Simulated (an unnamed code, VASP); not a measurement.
# MoSe2 in VASP and in the unnamed code

```
Se Mo
1.0
     3.27987    0.00000    0.00000
    -1.63994    2.84045    0.00000
     0.00000    0.00000   45.42856
Se Mo
4 2
Direct
  0.33333 0.66667 0.39298
  0.33333 0.66667 0.46671
  0.66667 0.33333 0.53329
  0.66667 0.33333 0.60702
  0.66667 0.33333 0.42985
  0.33333 0.66667 0.57015
```

Alike in both runs: functional PBE; dispersion D3(BJ); k mesh 9 × 9 × 1; occupations gaussian, width 0.02 eV; no spin polarisation.

The unnamed code relaxed the structure, and its values are those at the end. VASP's run is a single point on that final structure, the one shown.

```csv
,VASP,unnamed code
version,VASP 6.6.1,unnamed code
potentials or method,"VASP PAW PBE potentials, release 64 (Se, Mo_sv)","scalar-relativistic, plane waves, PAW"
plane-wave cutoff (eV),520,420
valence electrons in the cell,52,92
```

The unnamed code gave:

- gap on the k mesh at the Fermi level (eV): 1.19
- least direct gap on the mesh (eV): 1.51
- rms of the force components (eV/Å): 0.000

**Question.** Which values does VASP return?

**Answer.** gap on the k mesh at the Fermi level (eV): 1.18; least direct gap on the mesh (eV): 1.51; rms of the force components (eV/Å): 0.017.

The two sets of potentials don't hold the same shells in valence.

PBE gaps usually lie below the measured ones, often by a third to a half.
